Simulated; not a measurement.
**Al2Ru: a faulty run and its cure**

The input below was meant for crystalline Al2Ru, with PBEsol, plane waves and PAW.

```yaml
crystal:
  lattice:
    - [0.0, 3.9898374997, 4.3915250777]
    - [2.3524746913, 0.0, 4.3915250777]
    - [2.3524746913, 3.9898374997, 0.0]
  atoms:
    - { symbol: Al, position: [0.07906103, 0.42093897, 0.07906103] }
    - { symbol: Al, position: [0.42093897, 0.07906103, 0.42093897] }
    - { symbol: Al, position: [0.17093897, 0.82906103, 0.17093897] }
    - { symbol: Al, position: [0.82906103, 0.17093897, 0.82906103] }
    - { symbol: Ru, position: [0.75, 0.75, 0.75] }
    - { symbol: Ru, position: [0.5, 0.5, 0.5] }
basis:
  ecutwfc: 420
kpoints:
  mp_grid: { grid: [10, 10, 10] }
hamiltonian:
  xc: pbesol
scf:
  occupations: { method: fermi_dirac, width: 0.3 }
output:
  forces: true
  stress: true
  eigenvalues: true
```

Command:

```bash
dft run input.yaml --threads 1 --pin off --max-ram 2560MiB --backend cpu --events-out ev --progress --plain --runs-dir out
```

The program printed (HF is the Harris–Foulkes energy, dr2 the density residual in eV):

```text
band count auto-derived: 30 (N_el = 44.0; filled up to band 22; 28 by the electrons, moments and atoms)
Pseudopotential: Al, paw, valence charge 3, recommended cutoff 420 eV (normal)
Pseudopotential: Ru, paw, valence charge 16, recommended cutoff 420 eV (normal)
Crystal: 6 atoms, lattice volume = 82.438 Å³
Basis set: ecut = 420 eV, 1625 PW (Γ), exchange–correlation on 80×72×64 points (8 copies of the dense FFT grid, shifted against one another)
Bands: 30, of which v1, the nominal top of the filled ones, is band 22 counted from 1 (21 counted from 0)
Symmetry: 8 space group operations
Space group: Fddd (ITA 70), of the structure as read, at distance tolerance 4.4e-5 Å
k-points: 171 of 1000
PAW frozen core: Al, regenerated for the run's functional, and the local potential with it (the file was generated under x = pbe(κ = 0.804, μ = 0.2195), c = pbe(β = 0.0667))
PAW frozen core: Ru, regenerated for the run's functional, and the local potential with it (the file was generated under x = pbe(κ = 0.804, μ = 0.2195), c = pbe(β = 0.0667))
Initial density: superposition of atomic densities, corrected by the library's trained network
SCF iter   1: HF=-13735.433767 eV  Δρ=6.00e-3  dr2=2.48e-2
SCF iter   2: HF=-13735.430375 eV  Δρ=3.03e-3  dr2=6.05e-3
SCF iter   3: HF=-13735.429460 eV  Δρ=4.64e-4  dr2=1.73e-4
SCF iter   4: HF=-13735.429435 eV  Δρ=1.42e-4  dr2=1.93e-5
SCF iter   5: HF=-13735.429409 eV  Δρ=2.82e-5  dr2=7.47e-7
SCF iter   6: F=-13735.429409 eV  HF=-13735.429409 eV  Δρ=2.47e-6  dr2=6.60e-9
SCF 1 converged in 6 iterations: F = -13735.429409 eV  dr2 = 6.60e-9
SCF converged after 6 iterations
Free energy (F): -13735.429409 eV
E sigma→0 (E₀):  -13735.231648 eV
Entropy (-TS):   -0.395522 eV (-65.920 meV/atom)
Fermi energy:    13.892002 eV
--- Forces (eV/Å), atoms counted from 1 ---
  atom   1  Al     0.00000000    -0.02578925     0.00000000
  atom   2  Al     0.00000000     0.02578925     0.00000000
  atom   3  Al     0.00000000     0.02578925     0.00000000
  atom   4  Al     0.00000000    -0.02578925     0.00000000
  atom   5  Ru     0.00000000     0.00000000     0.00000000
  atom   6  Ru    -0.00000000     0.00000000     0.00000000
--- Stress (GPa, compression-positive) ---
       -0.219320       0.000000       0.000000
        0.000000       0.175755       0.000000
        0.000000       0.000000       0.582760
  P = ⅓ Tr σ = 0.1797 GPa (1.797 kbar)
```

Problem. What is the cause?
A. Spin-orbit coupling without non-collinear spin
B. An unconverged density accepted at the iteration limit
C. A total moment locked at a wrong value
D. Cartesian positions typed as fractional ones
E. A smearing wider than the gap allows

Solution. E. The width is not small against the gap, so it moves electrons across it. The cure is a narrow smearing or fixed occupations.

Mended input, as a difference:

```diff
 scf:
-  occupations: { method: fermi_dirac, width: 0.3 }
+  occupations: { method: gaussian, width: 0.01 }
```

With the mended input the run converges and gives a pressure of -0.53 GPa, a largest force of 0.015 eV/Å, a gap on the mesh of 0.08 eV. The faulty run's energy lay 14.7 meV per atom higher.

The mended run took 25 s on 1 thread of Intel(R) Xeon(R) Processor @ 2.70GHz (shared host), peak memory 0.57 GiB.